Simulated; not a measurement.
# SiRu (Pm-3m): convergence with cutoff

Aim: find how far cutoff must go before the results for SiRu settle, at PBE. This setting moves, with any that are tied to it; all else stays.

All numbers are computed with an electronic-structure code; they aren't measurements. Logs are shortened: lines on timing, memory, paths and dates and some standing lists are left out, and cuts for length are marked.

**1. Starting point**

The structure is cubic, space group Pm-3m (No. 221). Conventional cell: a = 2.916 Å, b = 2.916 Å, c = 2.916 Å, α = 90.00°, β = 90.00°, γ = 90.00°. Around Ru (site symmetry m-3m) lie 8 Si at 2.53 Å. Si (site symmetry m-3m) has 8 Ru at 2.53 Å as nearest neighbours.

The cell comes from a database or a generator and needn't be the stable form of this composition.

**2. With cutoff 80 eV**

The input, input.yaml:

```yaml
crystal:
  lattice:
    - [2.91612407, 0.0, 0.0]
    - [0.0, 2.91612407, 0.0]
    - [0.0, 0.0, 2.91612407]
  atoms:
    - { symbol: Ru, position: [0.0, 0.0, 0.0] }
    - { symbol: Si, position: [0.5, 0.5, 0.5] }
kpoints:
  mp_grid: { grid: [9, 9, 9] }
scf:
  occupations: { method: fermi_dirac, width: 0.05 }
hamiltonian:
  xc: pbe
  pseudopotentials: { kind: all_electron, lapw: { basis_error: 0.001 } }
output:
  forces: true
  stress: true
  eigenvalues: true
basis:
  ecutwfc: 80
```

Potentials or basis: all-electron LAPW, scalar-relativistic.

Launch:

```bash
$ dft run input.yaml --threads 1 --pin off --max-ram 3072MiB --backend cpu --events-out ev --progress --plain --runs-dir out
```

Standard output:

```text
Warning: RAYON_NUM_THREADS=1 ignored (pool sized by the plan → 1); use --threads N
LAPW: plane waves up to 4.582 Å⁻¹, error target 1.0e-3 eV per atom; small_component_spin mean_spin; the cutoff is typed (target and bands ask for 249.8 eV, largest radius times wave number 6.4, largest estimated error of a free atom 9.7e-1 eV); Si in spheres of 1.127 Å, 12 of its electrons in bands, Dirac shells []; Ru in spheres of 1.399 Å, 26 of its electrons in bands, Dirac shells [] (how accurate: hamiltonian.pseudopotentials.lapw.basis_error, Limitations)
Engine: dft, x86_64-unknown-linux-gnu
Pseudopotentials: kind: all_electron
Pseudopotential: Ru, LAPW, valence charge 26, lapw/all_electron/scalar/gaussian/Ru, Koelling and Harmon's equation, gaussian nucleus
Pseudopotential: Si, LAPW, valence charge 12, lapw/all_electron/scalar/gaussian/Si, Koelling and Harmon's equation, gaussian nucleus
Functional definition: PBE
  parameter kappa = 0.804
  parameter beta = 0.06672455060314922
  exchange = pbe_x(kappa = kappa, mu = beta*pi^2/3)
  correlation = pbe_c(beta = beta)
Crystal: 2 atoms, lattice volume = 24.798 Å³
Basis set: ecut = 79.99999999999999 eV, 33 PW (Γ), exchange–correlation at level 2
Bands: 23, of which v1, the nominal top of the filled ones, is band 19 counted from 1 (18 counted from 0)
Symmetry: 48 space group operations
Space group: Pm-3m (ITA 221), of the structure as read, at distance tolerance 2.9e-5 Å
k-points: 35 of 729
Non-local potential: Ru, projectors of the file, none
Non-local potential: Si, projectors of the file, none
Initial density: superposition of atomic densities (chi_scale 0.1, normalization cell, long waves kept (reshape's long-wave potential 0.00 eV rms))
Initial wavefunctions: plane waves of lowest kinetic energy (no species holds an atomic orbital)
Functional: x = pbe(κ = 0.804, μ = 0.2195149727645171), c = pbe(β = 0.06672455060314922)
iter 1 solved again at ethr=1.07e-3 eV; its pass at ethr=1.00e-1 eV (dr2=4.06e-1 eV) is discarded
SCF iter   1: F=—  HF=-131188.748442 eV  |F-HF|=—  |Δ(HF+E_count)|=         —  Δρ=4.09e-2  dr2=4.06e-1  ethr=1.07e-3  ⟨swp⟩=2.0  Hψ=5249  notcnv=0
preconditioner: auto → none  [insulator: Δε(μ)=0.265 eV  Ē_g=9.051 eV  σ=0.050 eV  W_gap=0.61  n_scr=6 (ndim 8)  ℏωp=25.8 eV  f_vac=0.000  D(μ)=0.61/eV (n_scr^D=0)  ε∞_Penn≈9.1]
SCF iter   2: F=—  HF=-131188.808154 eV  |F-HF|=—  |Δ(HF+E_count)|=   5.97e-2  Δρ=5.18e-2  dr2=1.12e0  ethr=1.07e-3  ⟨swp⟩=3.0  Hψ=2398  notcnv=0
iter 3 solved again at ethr=4.95e-5 eV; its pass at ethr=1.07e-3 eV (dr2=1.88e-2 eV) is discarded
SCF iter   3: F=—  HF=-131188.091381 eV  |F-HF|=—  |Δ(HF+E_count)|=   7.17e-1  Δρ=1.06e-2  dr2=1.87e-2  ethr=4.95e-5  ⟨swp⟩=2.0  Hψ=3909  notcnv=0
SCF iter   4: F=—  HF=-131188.075385 eV  |F-HF|=—  |Δ(HF+E_count)|=         —  Δρ=9.12e-4  dr2=2.67e-4  ethr=4.93e-5  ⟨swp⟩=2.1  Hψ=2279  notcnv=0
the basis was enlarged: its passes take 830.9 KiB over the memory plan, 1 of 1 planned eigensolver slots
SCF iter   5: F=—  HF=-131188.074740 eV  |F-HF|=—  |Δ(HF+E_count)|=   6.45e-4  Δρ=4.28e-4  dr2=3.69e-5  ethr=7.03e-7  ⟨swp⟩=2.1  Hψ=2282  notcnv=0
SCF iter   6: F=—  HF=-131188.074698 eV  |F-HF|=—  |Δ(HF+E_count)|=   4.17e-5  Δρ=8.85e-5  dr2=1.62e-6  ethr=9.70e-8  ⟨swp⟩=2.0  Hψ=2277  notcnv=0
SCF iter   7: F=-131188.074699 eV  HF=-131188.074699 eV  |F-HF|=2.97e-8  |Δ(HF+E_count)|=   7.19e-7  Δρ=1.16e-5  dr2=2.37e-8  ethr=4.26e-9  ⟨swp⟩=2.0  Hψ=2277  notcnv=0
SCF 1 converged in 7 iterations: F = -131188.074699 eV  dr2 = 2.37e-8
the basis misses lapw.basis_error, or isn't shown to meet it; the report's basis errors tell why
SCF converged after 7 iterations
Free energy (F): -131188.074699 eV
Harris-Foulkes:  -131188.074699 eV  (|F-HF|=2.97e-8)
Internal energy: -131188.071653 eV  (E = F + TS)
E sigma→0 (E₀):  -131188.073176 eV
Entropy (-TS):   -0.003045 eV (-1.523 meV/atom)
Fermi energy:    21.949672 eV
--- Per-component energies (eV) ---
  E_band       = -3140.019267
  E_kinetic    = 136130.553611
  E_xc         = -4213.574930
  E_electrostatic = -263105.050334  (all electrons and nuclei)
  E_smearing   = -0.003045  (= −TS)
  E_closure    = 0.000000  (closes the sum)
  E_atoms      = -131172.800773  (free atoms, spherical and without spin; not in F)
  Σ components = -131188.074699   (vs F -131188.074699, Δ=0.00e0)
  Basis errors (estimates in eV, not in F): energy 3.1e-1 per atom: plane waves 3.1e-1 (2.5e-1 summed), levels above the bands 5.3e-60, relativity 4.1e-8, radial functions 4.0e-5, core shells 2.7e-7; eigenvalues (radial functions only) 1.4e-6; not estimated: angular momenta, meshes, grids; target (lapw.basis_error) 1.0e-3, missed at the typed basis.ecutwfc; muffin-tin radii Si 1.127 Å, Ru 1.399 Å
--- Forces (eV/Å), atoms counted from 1 ---
  atom   1  Ru    -0.00000000    -0.00000000     0.00000000
  atom   2  Si     0.00000000    -0.00000000    -0.00000000
  max |Σ_I F_I| component: 5.26e-31 eV/Å
--- Stress (GPa, compression-positive) ---
       10.119236      -0.000000       0.000000
       -0.000000      10.119236      -0.000000
        0.000000      -0.000000      10.119236
  P = ⅓ Tr σ = 10.1192 GPa (101.192 kbar)
--- Band table (eV; the first three rows and the last of 35) ---
  k-point 0: bands = ["-247.7639", "-247.7639", "-247.7258", "-247.7258", "-247.7258", "-113.0789", "-69.1188", "-69.1188", "-69.1188", "-51.0917", "-21.0200", "-21.0200", "-21.0200", "8.6632", "16.7858", "16.7858", "20.9894", "20.9894", "20.9894", "24.5466", "24.5466", "24.5466", "31.3802"]
  k-point 1: bands = ["-247.7639", "-247.7639", "-247.7258", "-247.7258", "-247.7258", "-113.0788", "-69.1187", "-69.1185", "-69.1185", "-51.0890", "-21.0528", "-21.0166", "-21.0166", "8.9034", "16.7995", "16.8852", "20.5281", "20.5281", "21.0275", "23.7548", "25.1878", "25.1878", "30.8040"]
  k-point 2: bands = ["-247.7639", "-247.7639", "-247.7258", "-247.7258", "-247.7258", "-113.0786", "-69.1200", "-69.1181", "-69.1181", "-51.0821", "-21.1358", "-21.0081", "-21.0081", "9.6006", "16.4753", "17.1528", "19.6810", "19.6810", "21.1261", "22.6882", "26.5706", "26.5706", "29.5374"]
  k-point 34: bands = ["-247.7639", "-247.7639", "-247.7258", "-247.7258", "-247.7258", "-113.0780", "-69.1223", "-69.1189", "-69.1189", "-51.0271", "-21.2238", "-21.2177", "-21.2177", "14.4225", "14.9211", "14.9211", "19.2948", "22.1275", "22.1275", "23.5504", "25.1288", "25.1288", "28.6439"]
```

Run time: 10 s. Hardware: 1 thread of Intel Xeon at 2.50GHz (Skylake/Cascade Lake), shared host; peak memory 0.27 GiB.

What came out:

```yaml
Free_energy: -131188.0747 eV
Pressure: 10.1 GPa
Band_gap_on_the_k_mesh: none (metal or under the smearing width)
```

**3. With cutoff 110 eV**

Changes to input.yaml since step 2:

```diff
@@ -20,2 +20,2 @@
 basis:
-  ecutwfc: 80
+  ecutwfc: 110
```

Potentials or basis: all-electron LAPW, scalar-relativistic.

Launch:

```bash
$ dft run input.yaml --threads 1 --pin off --max-ram 3072MiB --backend cpu --events-out ev --progress --plain --runs-dir out
```

Run time: 12 s. Hardware: 1 thread of Intel Xeon at 2.50GHz (Skylake/Cascade Lake), shared host; peak memory 0.28 GiB.

What came out:

```yaml
Free_energy: -131188.5629 eV
Pressure: 6.8 GPa
Band_gap_on_the_k_mesh: none (metal or under the smearing width)
```

**4. With cutoff 140 eV**

Changes to input.yaml since step 3:

```diff
@@ -20,2 +20,2 @@
 basis:
-  ecutwfc: 110
+  ecutwfc: 140
```

Launch:

```bash
$ dft run input.yaml --threads 1 --pin off --max-ram 3072MiB --backend cpu --events-out ev --progress --plain --runs-dir out
```

It took 11 s on 1 thread of Intel Xeon at 2.50GHz (Skylake/Cascade Lake), shared host; peak memory 0.28 GiB.

What came out:

```
Free energy            : -131188.6622 eV
Pressure               : 6.0 GPa
Band gap on the k mesh : none (metal or under the smearing width)
```

**5. With cutoff 180 eV**

Changes to input.yaml since step 4:

```diff
@@ -20,2 +20,2 @@
 basis:
-  ecutwfc: 140
+  ecutwfc: 180
```

Launch:

```bash
$ dft run input.yaml --threads 1 --pin off --max-ram 3072MiB --backend cpu --events-out ev --progress --plain --runs-dir out
```

Wall time 12 s (1 thread of Intel Xeon at 2.50GHz (Skylake/Cascade Lake), shared host); peak memory 0.29 GiB.

Results:

* Free energy: -131188.6853 eV
* Pressure: 5.8 GPa
* Band gap on the k mesh: none (metal or under the smearing width)

**6. With cutoff 230 eV**

Changes to input.yaml since step 5:

```diff
@@ -20,2 +20,2 @@
 basis:
-  ecutwfc: 180
+  ecutwfc: 230
```

Potentials or basis: all-electron LAPW, scalar-relativistic.

Launch:

```bash
$ dft run input.yaml --threads 1 --pin off --max-ram 3072MiB --backend cpu --events-out ev --progress --plain --runs-dir out
```

Run time: 16 s. Hardware: 1 thread of Intel Xeon at 2.50GHz (Skylake/Cascade Lake), shared host; peak memory 0.3 GiB.

What came out:

```
Free energy            : -131188.6898 eV
Pressure               : 5.7 GPa
Band gap on the k mesh : none (metal or under the smearing width)
```

**7. With cutoff 290 eV**

Changes to input.yaml since step 6:

```diff
@@ -20,2 +20,2 @@
 basis:
-  ecutwfc: 230
+  ecutwfc: 290
```

Launch:

```bash
$ dft run input.yaml --threads 1 --pin off --max-ram 3072MiB --backend cpu --events-out ev --progress --plain --runs-dir out
```

Wall time 16 s (1 thread of Intel Xeon at 2.50GHz (Skylake/Cascade Lake), shared host); peak memory 0.31 GiB.

Results:

```yaml
Free_energy: -131188.6905 eV
Pressure: 5.7 GPa
Band_gap_on_the_k_mesh: none (metal or under the smearing width)
```

**8. With cutoff 360 eV**

Changes to input.yaml since step 7:

```diff
@@ -20,2 +20,2 @@
 basis:
-  ecutwfc: 290
+  ecutwfc: 360
```

Launch:

```bash
$ dft run input.yaml --threads 1 --pin off --max-ram 3072MiB --backend cpu --events-out ev --progress --plain --runs-dir out
```

Wall time 21 s (1 thread of Intel Xeon at 2.50GHz (Skylake/Cascade Lake), shared host); peak memory 0.34 GiB.

Results:

| Quantity | Value |
| --- | --- |
| Free energy | -131188.6906 eV |
| Pressure | 5.7 GPa |
| Band gap on the k mesh | none (metal or under the smearing width) |

**9. With cutoff 450 eV**

Changes to input.yaml since step 8:

```diff
@@ -20,2 +20,2 @@
 basis:
-  ecutwfc: 360
+  ecutwfc: 450
```

Potentials or basis: all-electron LAPW, scalar-relativistic.

Launch:

```bash
$ dft run input.yaml --threads 1 --pin off --max-ram 3072MiB --backend cpu --events-out ev --progress --plain --runs-dir out
```

Run time: 27 s. Hardware: 1 thread of Intel Xeon at 2.50GHz (Skylake/Cascade Lake), shared host; peak memory 0.4 GiB.

Results (log left out):

```
Free energy            : -131188.6905 eV
Pressure               : 5.7 GPa
Band gap on the k mesh : none (metal or under the smearing width)
```

**10. With cutoff 560 eV**

Changes to input.yaml since step 9:

```diff
@@ -20,2 +20,2 @@
 basis:
-  ecutwfc: 450
+  ecutwfc: 560
```

Launch:

```bash
$ dft run input.yaml --threads 1 --pin off --max-ram 3072MiB --backend cpu --events-out ev --progress --plain --runs-dir out
```

Run time: 34 s. Hardware: 1 thread of Intel Xeon at 2.50GHz (Skylake/Cascade Lake), shared host; peak memory 0.47 GiB.

The run converged. Its results:

| Property | Result |
| --- | --- |
| Free energy | -131188.6905 eV |
| Pressure | 5.7 GPa |
| Band gap on the k mesh | none (metal or under the smearing width) |

**11. Result**

```
cutoff  energy less the tightest run, at zero smearing (meV/atom)  pressure (GPa)  SCF cycles  CPU time (s)  peak memory (GiB)
 80 eV                                                     307.91           10.12           7             9               0.27
110 eV                                                      63.79            6.76           7            10               0.28
140 eV                                                      14.16            5.96           7            10               0.28
180 eV                                                       2.64            5.77           7            11               0.29
230 eV                                                       0.39            5.73           7            13                0.3
290 eV                                                       0.01            5.73           7            15               0.31
360 eV                                                      -0.02            5.73           7            19               0.34
450 eV                                                       0.00            5.73           7            25                0.4
560 eV                                                       0.00            5.73           7            32               0.47
```

Against the tightest run, the energy stays within 1 meV/atom from 230 eV on; the pressure stays within 0.1 GPa from 180 eV on. The tightest run that finished is the yardstick and may itself not be fully converged.
